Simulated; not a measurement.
**TiCo3: the effect of functional**

TiCo3:

```
CELL_PARAMETERS angstrom
3.54703 0.00000 0.00000
0.00000 3.54703 0.00000
0.00000 0.00000 3.54703
ATOMIC_POSITIONS crystal
Co 0.50000 0.50000 0.00000
Co 0.50000 0.00000 0.50000
Co 0.00000 0.50000 0.50000
Ti 0.00000 0.00000 0.00000
```

The cell isn't the ideal one: volume scaled by 0.98.

Alike in all runs:

* Program: an electronic-structure code
* Task: single point
* Potentials or basis: all-electron LAPW, scalar-relativistic
* Cutoff: 280 eV (chosen from the basis error)
* Basis error allowed: 0.002 eV/atom
* k mesh: 8 × 8 × 8
* Occupations: fermi-dirac, width 0.05 eV
* Spin: collinear spin, ferromagnetic start
* Starting moments: [2.0, 2.0, 2.0, 1.0] μB

| functional | pressure (GPa) | moment (μB) |
| --- | --- | --- |
| LDA | ? | ? |
| PBEsol | -3.7 | 0.77 |
| r2SCAN | 7.8 | 2.89 |

**Question.** What does the run with functional LDA give?

**Answer.** Pressure -11.5 GPa; moment 0.45 μB.

Caveats: the starting moments weren't kept.

Wall-clock times with 4 atoms in the input: LDA single point, 33 s; PBEsol single point, 41 s; r2SCAN single point, 54 s. They ran on 4 threads of Intel Xeon Platinum 8375C (Ice Lake). The times give a sense of scale, and aren't a controlled comparison. The hosts were shared with other jobs. The program was a development build.
